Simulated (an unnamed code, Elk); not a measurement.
## What DFT gives for KCl (Fm-3m)

The conventional cell has a = 6.243 Å, b = 6.243 Å, c = 6.243 Å, α = 90.00°, β = 90.00°, γ = 90.00°. Around K (atom 1) lie 6 Cl at 3.12 Å. Cl (atom 2) is surrounded by 6 K at 3.12 Å.

The unnamed code runs use the cell relaxed by PAW under their functional, Elk runs the cell as listed.

Q: What are its gap and electron mass? (PBEsol, all-electron LAPW in the unnamed code, scalar-relativistic; a = 6.243 Å; k mesh 8×8×8, fixed occupations, basis error target 1 meV/atom)

A: Kohn-Sham band edges (the gap between refined extrema, the direct gap on the fine mesh): gap = 5.10 eV, least direct gap = 5.10 eV, electron conductivity mass = 0.435 mₑ, ε∞ without local fields (PAW) = 2.64.

Q: How far does TB-mBJ open the gap? (TB-mBJ, all-electron APW+lo in Elk 11.2.3 with local patches, scalar-relativistic; a = 6.293 Å; k mesh 12×12×12, Fermi-Dirac smearing of 0.027 eV, RKmax 7.5; semilocal: LDA on 12×12×12)

A: Kohn-Sham gaps on a k mesh: semilocal gap = 4.75 eV, TB-mBJ gap = 8.33 eV, c = 1.41.

Q: How stiff is it? (PBEsol, all-electron LAPW in the unnamed code, scalar-relativistic; a = 6.243 Å; k mesh 6×6×6, strains of ±0.003, fixed occupations, basis error target 0.5 meV/atom)

A: Elastic moduli (Hill averages, relaxed ions; θ_D from sound speeds over directions): B = 18.5 GPa, G = 10.0 GPa, C11 = 43.2 GPa, C44 = 6.5 GPa, ν = 0.270, θ_D = 229 K.

Q: How does it vibrate? (PBEsol, all-electron LAPW in the unnamed code, scalar-relativistic; a = 6.243 Å; k mesh 6×6×6, fixed occupations, basis error target 0.5 meV/atom; q mesh 2×2×2)

A: Harmonic phonons by finite displacements (no LO-TO term; negative means unstable): highest mode = 154 cm⁻¹, lowest at L = 100 cm⁻¹, lowest at X = 57.9 cm⁻¹, highest at Γ = 138 cm⁻¹.

Q: How does it screen a field? (PBEsol, PAW on the unnamed code's default frozen-core files (fitted under PBE), scalar-relativistic; a = 6.243 Å; k mesh 6×6×6, fixed occupations, cutoff 420 eV)

A: Dielectric response and Born charges by linear response (direction means): ε∞ = 2.38, largest |Z*| = 1.12 e, ε₀ = 5.3.

Q: How much do local fields and the kernel change ε∞?

A: From 2.64 (independent particles) to 2.38 (linear response), -10 %. The two sums use different k meshes, so a part of a few per cent can be the mesh's.

Known limits: semilocal gaps are low, and light masses and ε∞ follow the gap (band edges); TB-mBJ has no energy functional, levels alone carry meaning (TB-mBJ); frozen-core PAW files fitted under PBE, their cores solved anew for the functional of the run (field response); zone-boundary modes aren't tested (field response); semilocal gaps are low, so ε∞ comes out large.

Run times (wall time, on Arm Neoverse V1 or Arm Neoverse V2): PBEsol elastic-constant run in the unnamed code (2 atoms), 22 s on one thread; PBEsol phonon run in the unnamed code (2 runs), 4.2 to 55 s each on 2 threads; PBEsol band structure in the unnamed code (2 runs, 2 atoms), 31 to 55 s each on one thread. The hosts were shared, so the times are rough. The unnamed code was a development build.
